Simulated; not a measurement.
**Si3Mo5 — coordination and Mo-97 quadrupole coupling**

Cell: a Materials Project structure (computed, not necessarily an observed phase), taken as it stands.

```cif
data_Si3Mo5
_symmetry_space_group_name_H-M 'P6_3/mcm'
_symmetry_Int_Tables_number 193
_cell_length_a 7.3200
_cell_length_b 7.3200
_cell_length_c 5.0677
_cell_angle_alpha 90.000
_cell_angle_beta 90.000
_cell_angle_gamma 120.000
loop_
_atom_site_label
_atom_site_type_symbol
_atom_site_symmetry_multiplicity
_atom_site_Wyckoff_symbol
_atom_site_fract_x
_atom_site_fract_y
_atom_site_fract_z
Si Si 6 g 0.3929 0.3929 0.7500
Mo7 Mo 4 d 0.6667 0.3333 0.0000
Mo11 Mo 6 g 0.7602 0.7602 0.7500
```

One atom of each set is listed.

Method: Kohn–Sham DFT, PBE, plane waves and PAW, scalar-relativistic, 420 eV cutoff, Γ-centred 5×5×7 k-points, Fermi–Dirac smearing 0.05 eV.

Q(Mo-97) = 255.0 mb.

(1) Order the Mo environments from the weakest to the strongest quadrupole coupling.
A. Mo11: 5 Si at 2.51–2.77 Å, 10 Mo at 3.04–3.11 Å
B. Mo7: 2 Mo at 2.53 Å, 6 Si at 2.59 Å

## Answers

(1) A (29.4 MHz, η = 0.63), B (35.3 MHz, η = 0.00).

An axis of threefold or higher order runs through Mo7, so V_zz lies along it and η is zero.

The run finds no gap above 0.1 eV (a metal, or nearly one), so the gradients can move by 10 % or more with the k-mesh. Without spin–orbit coupling (the program notes it for Mo) the gradients can shift by some per cent, and by up to a factor of two, as the program warns.

Timing: the run behind this (16 atoms in its input) took 42 s of wall time on one thread of Arm Neoverse V2. The command was `dft run input.yaml --threads 1 --pin off --max-ram 2560MiB --backend cpu --events-out ev --progress --plain --runs-dir out`. The host was shared, and the program was a development build.
